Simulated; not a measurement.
## Structures of Sb₂Au: which is lowest?

Plane-wave DFT with scalar-relativistic PAW potentials, cutoff 420 eV, Γ-centred meshes chosen by cell and gap, Gaussian smearing with energies taken to zero width. Every cell was relaxed (cell and atoms) in a run of its own, within the symmetry of its start. Functional: PBEsol.

Relaxed structures (starts from databases or built by putting these elements on another compound's sites):
A. Fm-3m, 3 atoms in the computed cell, a = 6.775 Å; sites (symmetry × multiplicity) Sb -43m × 8, Au m-3m × 4; start: database
B. P-3m1, 3 atoms in the computed cell, a = 4.121 Å, c = 4.983 Å; sites (symmetry × multiplicity) Sb 3m. × 2, Au -3m. × 1; start: built

Task: Rank them by energy. Could pressure change the order?

Result:
| structure | group | E − E(lowest) (meV/atom) | V (Å³/atom) | gap on mesh (eV) |
| --- | --- | --- | --- | --- |
| B | P-3m1 | 0.0 | 24.42 | 0.00 |
| A | Fm-3m | 126 | 25.92 | 0.00 |

B is lowest, 126 meV/atom under A. The lowest is also the densest of these, so pressure wouldn't bring one of the others in at first order. Other structures may lie lower than all of these, and vibrations aren't counted.

Spin-orbit coupling is left out, which matters for the bands of heavy elements.

Time and hardware: of two timed runs behind this (PBEsol cell relaxation; inputs of 3 atoms), the shorter took 41 s of wall time and the longer 4.2 min, on one thread of Arm Neoverse V1 or Arm Neoverse V2. The hosts were shared, and the program was a development build.
